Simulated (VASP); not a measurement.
# TiPbO3 (P4mm) in VASP: a series of runs, part 2 of 2

VASP 6.6.1. The steps go on from the part before.

**4. Relaxation of cell and atoms, PBEsol**

Input file INCAR:

```
SYSTEM = TiPbO3
PREC = Accurate ; ENCUT = 600
EDIFF = 1E-6 ; ISMEAR = 0
SIGMA = 0.03 ; LREAL = .False.
LASPH = .True. ; NELM = 80
ALGO = Normal ; ISIF = 3
LWAVE = .False. ; LCHARG = .False.
GGA = PS ; IBRION = 2
NSW = 90 ; EDIFFG = -0.01
KPAR = 4
```

Input file KPOINTS:

```
Automatic mesh
0
Gamma
  8 8 8
  0 0 0
```

Input file POSCAR:

```
TiPbO3
1.0
    3.8992000000      0.0000000000      0.0000000000
    0.0000000000      3.8992000000      0.0000000000
    0.0000000000      0.0000000000      4.1499000000
Ti Pb O
1 1 3
Direct
    0.5000000000      0.5000000000      0.5382000000
    0.0000000000      0.0000000000      0.0000000000
    0.5000000000      0.5000000000      0.1130000000
    0.5000000000      0.0000000000      0.6150000000
    0.0000000000      0.5000000000      0.6150000000
```

Started as:

```
$ cat potpaw_PBE.64/Ti_sv/POTCAR potpaw_PBE.64/Pb_d/POTCAR potpaw_PBE.64/O/POTCAR > POTCAR
$ mpirun -np 4 vasp_std > vasp.out
```

Run time: 96 s. Hardware: 4 MPI ranks of AMD EPYC 9R45 (Zen 5), shared host; peak memory 0.28 GiB.

Results (log left out):

```yaml
Free_energy: -39.8295 eV
Relaxed_volume: 12.52 Å³/atom
Relaxed_cell: a = 3.881 Å, b = 3.881 Å, c = 4.157 Å, α = 90.00°, β = 90.00°, γ = 90.00°
Space_group_after_relaxing_to_0.05_Å: P4mm (No. 99)
Energy_gained_by_relaxing: 1.1 meV/atom
Ionic_steps: 7
Pressure_after_relaxing: 0.0 GPa
Largest_force_after_relaxing: 0.007 eV/Å
Band_gap_on_the_k_mesh: 1.64 eV, indirect (least direct gap 2.11 eV)
```

Forces in eV/Å, atoms in the order of the input:
```
Ti   0.000  0.000 -0.001
Pb   0.000  0.000  0.003
O    0.000  0.000  0.007
O    0.000  0.000 -0.004
O    0.000  0.000 -0.004
```

Stress tensor (GPa, compression positive):
```
-0.05  0.00  0.00
 0.00 -0.05  0.00
 0.00  0.00  0.07
```

The path:
```csv
step,energy change (eV),largest force (eV/Å),pressure (GPa),volume (Å³)
1,0.0000,0.3047,-0.79,63.09
2,-0.0029,0.2968,0.08,62.53
3,-0.0043,0.1268,-0.24,62.74
4,-0.0049,0.0588,0.34,62.53
5,-0.0049,0.0564,0.32,62.54
6,-0.0053,0.0116,-0.01,62.62
7,-0.0053,0.0068,-0.01,62.62
```

Final structure:
```xyz
5
Lattice="3.8812 0.0000 0.0000 0.0000 3.8812 0.0000 0.0000 0.0000 4.1569" Properties=species:S:1:pos:R:3 pbc="T T T"
Ti    1.9406    1.9406    2.2348
Pb    0.0000    0.0000    0.0028
O     1.9406    1.9406    0.4555
O     1.9406    0.0000    2.5634
O     0.0000    1.9406    2.5634
```

Levels at points of the mesh, in eV from the valence-band top:
```
           k point  band 20  band 21  band 22  band 23  band 24  band 25
(0.00, 0.00, 0.00)    -1.84    -1.46    -1.46     1.64     2.75     2.75
(0.50, 0.00, 0.00)    -2.19    -1.77     0.00     2.86     2.90     3.21
(0.50, 0.50, 0.00)    -2.19    -1.83    -0.57     3.17     3.33     3.33
(0.00, 0.00, 0.50)    -1.31    -1.31    -0.47     1.64     2.64     3.57
(0.50, 0.00, 0.50)    -2.07    -1.14    -0.87     3.02     3.61     3.64
(0.50, 0.50, 0.50)    -0.81    -0.81    -0.60     3.34     3.34     3.68
```

Caveat: the PAW data sets were made with another functional, which shifts forces and pressure a little; spin-orbit coupling is left out, which as a rule narrows the gap of such compounds by several tenths of an eV.

**5. Relaxation of cell and atoms, PBEsol**

This run uses another cell than the first one, of 12.52 Å³/atom, 0.992 times its volume.

Input file INCAR:

```
SYSTEM = TiPbO3
PREC = Accurate ; ENCUT = 600
EDIFF = 1E-7 ; ISMEAR = 0
SIGMA = 0.03 ; LREAL = .False.
LASPH = .True. ; NELM = 80
ALGO = Normal ; ISIF = 3
LWAVE = .False. ; LCHARG = .False.
GGA = PS ; IBRION = 2
NSW = 90 ; EDIFFG = -0.005
KPAR = 4
```

KPOINTS is that of step 4.

Input file POSCAR:

```
TiPbO3                                  
1.0
    3.8812116289      0.0000000000      0.0000000000
    0.0000000000      3.8812116289     -0.0000000000
    0.0000000000     -0.0000000000      4.1568691993
  Ti              Pb              O             
     1     1     3
Direct
     0.5000000000000000    0.5000000000000000    0.5376270543504806
     0.0000000000000000    0.0000000000000000    0.0006615069853621
     0.5000000000000000    0.5000000000000000    0.1095752285836900
     0.5000000000000000    0.0000000000000000    0.6166681050402371
     0.0000000000000000    0.5000000000000000    0.6166681050402371
```

Started as:

```
$ cat potpaw_PBE.64/Ti_sv/POTCAR potpaw_PBE.64/Pb_d/POTCAR potpaw_PBE.64/O/POTCAR > POTCAR
$ mpirun -np 4 vasp_std > vasp.out
```

Run time: 3.2 min. Hardware: 4 MPI ranks of AMD EPYC 9R45 (Zen 5), shared host; peak memory 0.28 GiB.

It converged, with:

```
Free energy                            : -39.8287 eV
Relaxed volume                         : 12.55 Å³/atom
Relaxed cell                           : a = 3.877 Å, b = 3.877 Å, c = 4.177 Å, α = 90.00°, β = 90.00°, γ = 90.00°
Space group after relaxing (to 0.05 Å) : P4mm (No. 99)
Energy gained by relaxing              : 0.0 meV/atom
Ionic steps                            : 15
Pressure after relaxing                : 0.0 GPa
Largest force after relaxing           : 0.004 eV/Å
Band gap on the k mesh                 : 1.65 eV, indirect (least direct gap 2.16 eV)
```

Forces in eV/Å, atoms in the order of the input:
```
Ti   0.000  0.000  0.004
Pb   0.000  0.000  0.001
O    0.000  0.000 -0.004
O    0.000  0.000  0.000
O    0.000  0.000  0.000
```

The path:
| step | energy change (eV) | largest force (eV/Å) | pressure (GPa) | volume (Å³) |
| --- | --- | --- | --- | --- |
| 1 | 0.0000 | 0.0076 | 0.00 | 62.62 |
| 2 | 0.0000 | 0.0084 | 0.01 | 62.62 |
| 3 | 0.0000 | 0.0177 | 0.02 | 62.63 |
| 4 | 0.0000 | 0.0065 | 0.02 | 62.64 |
| 5 | 0.0000 | 0.0091 | 0.02 | 62.65 |
| 6 | -0.0001 | 0.0106 | -0.01 | 62.66 |
| 7 | -0.0001 | 0.0131 | -0.07 | 62.69 |
| 8 | -0.0001 | 0.0127 | -0.06 | 62.70 |
| 9 | -0.0001 | 0.0113 | -0.04 | 62.70 |
| 10 | -0.0001 | 0.0087 | 0.00 | 62.71 |
| 11 | -0.0001 | 0.0090 | 0.02 | 62.71 |
| 12 | -0.0001 | 0.0081 | 0.02 | 62.72 |
| 13 | -0.0001 | 0.0113 | 0.00 | 62.75 |
| 14 | -0.0001 | 0.0119 | 0.00 | 62.76 |
| 15 | -0.0001 | 0.0042 | 0.02 | 62.77 |

Final structure:
```
CELL_PARAMETERS angstrom
3.87686 0.00000 0.00000
0.00000 3.87686 0.00000
0.00000 0.00000 4.17657
ATOMIC_POSITIONS crystal
Ti 0.50000 0.50000 0.53650
Pb 0.00000 0.00000 0.99913
O 0.50000 0.50000 0.11107
O 0.50000 0.00000 0.61725
O 0.00000 0.50000 0.61725
```

Levels at points of the mesh, in eV from the valence-band top:
```
           k point  band 19  band 20  band 21  band 22  band 23  band 24  band 25  band 26
(0.00, 0.00, 0.00)    -2.00    -1.88    -1.46    -1.46     1.65     2.79     2.79     4.21
(0.50, 0.00, 0.00)    -2.23    -2.20    -1.81     0.00     2.89     2.91     3.21     3.37
(0.50, 0.50, 0.00)    -2.92    -2.20    -1.86    -0.57     3.15     3.33     3.33     3.76
(0.00, 0.00, 0.50)    -2.14    -1.32    -1.32    -0.51     1.65     2.65     3.58     3.58
(0.50, 0.00, 0.50)    -2.94    -2.08    -1.13    -0.90     3.02     3.62     3.62     4.58
(0.50, 0.50, 0.50)    -4.04    -0.83    -0.83    -0.60     3.32     3.32     3.69     6.40
```

Caveat: the PAW data sets were made with another functional, which shifts forces and pressure a little; spin-orbit coupling is left out, which as a rule narrows the gap of such compounds by several tenths of an eV.
